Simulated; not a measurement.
TlS: what symmetry allows forces and stress to be

```xyz
2
Lattice="3.5061 0.1438 0.0173 0.1438 3.5061 0.0173 0.0173 0.0173 3.7205" Properties=species:S:1:pos:R:3 pbc="T T T"
Tl    1.6683    1.9989    1.8775
S     0.1653   -0.1653    0.0000
```

Level of theory: DFT PBEsol, scalar-relativistic, plane waves, PAW.

Settings: cutoff 420 eV, Γ-centred mesh 10×10×10 on the computed 2-atom cell, Gaussian smearing of 0.10 eV; no spin polarisation.

This distorted cell has space group C2, with 2 operations.

Without a calculation: in which directions can each atom feel a force?

A force must be left unchanged by every operation that keeps its atom in place, so it lies in the space that those operations leave fixed. Atoms that the group maps onto each other feel forces of one size.
| atom | site symmetry | operations at the site | equivalent to atom | allowed force (Cartesian) |
| --- | --- | --- | --- | --- |
| Tl1 | 2 | 2 | 1 | along (0.71, -0.71, 0.00) |
| S2 | 2 | 2 | 2 | along (0.71, -0.71, 0.00) |

That leaves 2 independent force components of 6, tied by 1 condition that the forces sum to zero, so 1 remains. A relaxation in this cell that keeps the symmetry moves the atoms in these directions alone.

And the stress tensor?

It must be invariant under the point group, which leaves 4 independent components: xx = yy, yz = xz.

Do the computed values obey this?

Yes. Forces (eV/Å):
```
Tl1  0.381 -0.381  0.000
S2  -0.381  0.381  0.000
```

Stress (GPa, compression positive, xx yy zz yz xz xy): 2.44 2.44 -2.10 0.14 0.14 -1.71. The program imposes the same operations on density, forces and stress, so this confirms the analysis and is no independent test of the calculation.

Spin–orbit coupling is left out, which can shift energies with elements as heavy as these. Spin polarisation was left out, and a magnetic state may lie lower.

Timing: the PBEsol single point behind this (2 atoms in its input) took 38 s on one thread (processor not recorded). Launch command: `dft run input.yaml --threads 1 --pin off --max-ram 1331MiB --backend cpu --events-out ev --progress --plain --runs-dir out`. The program was a development build.
